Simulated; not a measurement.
Crystal: YbB6.

```xyz
7
Lattice="4.1444 0.0000 0.0000 0.0000 4.1444 0.0000 0.0000 0.0000 4.1444" Properties=species:S:1:pos:R:3 pbc="T T T"
Yb    0.0000    0.0000    0.0000
B     2.0722    2.0722    3.2865
B     2.0722    2.0722    0.8579
B     2.0722    3.2865    2.0722
B     3.2865    2.0722    2.0722
B     2.0722    0.8579    2.0722
B     0.8579    2.0722    2.0722
```

Alike in all runs: program unnamed; functional PBE; potentials or basis built-in PAW; cutoff 420 eV (not typed: the program's choice for these potentials); k mesh 6 × 6 × 6; occupations fermi-dirac, width 0.05 eV.

The same cell was started in several ways:

```csv
start,free energy over the lowest (meV/atom),net moment (μB),site or absolute moments (μB),gap
"collinear spin, ferromagnetic start of up to 0.5 μB; fixed moment 0.5",20.2,0.50,Yb +0.31; B +0.01,-
"collinear spin, ferromagnetic start of up to 1 μB; fixed moment 1",90.3,1.00,Yb +0.51; B +0.02,-
"collinear spin, ferromagnetic start of up to 1.2 μB; fixed moment 1.2",127.8,1.20,Yb +0.57; B +0.03,-
"collinear spin, program default start; fixed moment 0",0.0,0.00,-,-
"collinear spin, ferromagnetic start of up to 0.8 μB; fixed moment 0.8",58.0,0.80,Yb +0.44; B +0.01,-
"collinear spin, ferromagnetic start of up to 0.2 μB; fixed moment 0.2",1.9,0.20,Yb +0.16; B +0.00,-
"collinear spin, ferromagnetic start of up to 2 μB; fixed moment 2",324.7,2.00,Yb +0.78; B +0.06,-
"collinear spin, ferromagnetic start of up to 1.5 μB; fixed moment 1.5",195.7,1.50,Yb +0.66; B +0.04,-
```

All polarised runs hold their moment fixed, so the table maps the energy against it. A still lower state may exist.

Caveats: the cell is far from rest, so the order of the states can change on relaxing; spin-orbit coupling is left out, which moves the levels of the heavy elements; the total moment is fixed, so each spin has its own Fermi level; without U or exact exchange the f levels are misplaced, which can shift volumes; forces of over 1 eV/Å show positions far from the minimum, so gaps and moduli don't describe the material at rest.

Time and hardware: 8 timed runs behind this (PBE single point; inputs of 7 atoms) took 1.5 to 4.1 s of wall time each (median 3.7 s), on 4 threads of Arm Neoverse V1. Launch command: `dft run input.yaml --threads 4 --pin off --max-ram 11264MiB --backend cpu --events-out ev --progress --plain --runs-dir out`. The hosts were shared, so the times are rough. The program was a development build.
